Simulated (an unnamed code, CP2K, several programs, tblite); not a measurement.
Energy against volume for SrCd2As2 (P-3m1) from a database structure, at fixed shape and fractional coordinates, computed by several methods (PBE and r2SCAN, where shown, with plane waves in the unnamed code); the cell shown is that of r2SCAN. With free coordinates or axes held, a curve is too stiff, and on another method's shape its minimum isn't the method's own volume. It is trigonal, P-3m1 (No. 164); a = 4.478 Å, c = 7.448 Å in the conventional setting, 25.87 Å³ an atom. Around Sr lie 6 As at 3.19 Å; around Cd lie 4 As at 2.73–2.84 Å; around As lie 4 Cd at 2.73–2.84 Å and 3 Sr at 3.19 Å. Spin-unpolarised throughout; all numbers are computed. Energies count from each curve's lowest point; fits are third-order Birch-Murnaghan.

Space group P-3m1 (No. 164). a = 4.478 Å, b = 4.478 Å, c = 7.448 Å, α = 90.00°, β = 90.00°, γ = 120.00°

| atom | site | symmetry | x | y | z |
| --- | --- | --- | --- | --- | --- |
| Sr | 1a | -3m. | 0.0000 | 0.0000 | 0.0000 |
| Cd | 2d | 3m. | 0.3333 | 0.6667 | 0.6319 |
| As | 2d | 3m. | 0.6667 | 0.3333 | 0.7488 |

GFN1-xTB (tblite), on the shape of the cell shown, as a cluster of 90 atoms at the zone centre:
```tsv
V (Å³/atom)	E (meV/atom)
22.763	145.44
24.315	89.31
25.867	41.27
27.419	10.88
28.971	0.00
```
The lowest point is an end point, so the minimum isn't bracketed.

light PBE (260 eV, its own mesh), on the shape of the cell shown:
```tsv
V (Å³/atom)	E (meV/atom)
23.798	48.57
24.833	22.53
25.867	0.00
26.902	3.18
27.937	12.35
28.971	25.02
```
The points scatter about a smooth fit, as a low cutoff and a light mesh can make them, so no fit is quoted.

Task: PBE, on the shape of its own relaxed cell, gives
```tsv
V (Å³/atom)	E (meV/atom)
24.844	16.47
25.637	3.85
26.430	0.00
27.223	3.58
28.016	13.33
```
What equilibrium volume and bulk modulus follow?

Result: V₀ = 26.42 Å³ an atom and B₀ = 50 GPa.

GFN2-xTB (tblite), on the shape of the cell shown, as a cluster of 90 atoms at the zone centre:
```tsv
V (Å³/atom)	E (meV/atom)
22.763	103.48
24.315	52.33
25.867	22.48
27.419	7.74
28.971	0.00
```
This method gives a far smaller gap than DFT in a full basis, or none.
The lowest point is an end point, so the minimum isn't bracketed.

PBE/SZV (CP2K), on the shape of the cell shown:
```
V (Å³/atom)  E (meV/atom)
     22.763        250.15
     24.315        112.18
     25.867         35.28
     27.419          1.54
     28.971          0.00
```
The lowest point is an end point, so the minimum isn't bracketed.

The runs are scalar-relativistic, without spin-orbit coupling.

Wall times, where recorded: PBE single point in the unnamed code (11 runs, 5 atoms), 1 to 4.4 s each on 2 threads. They ran on Arm Neoverse V2. The hosts were shared, so the times are rough. The unnamed code was a development build.
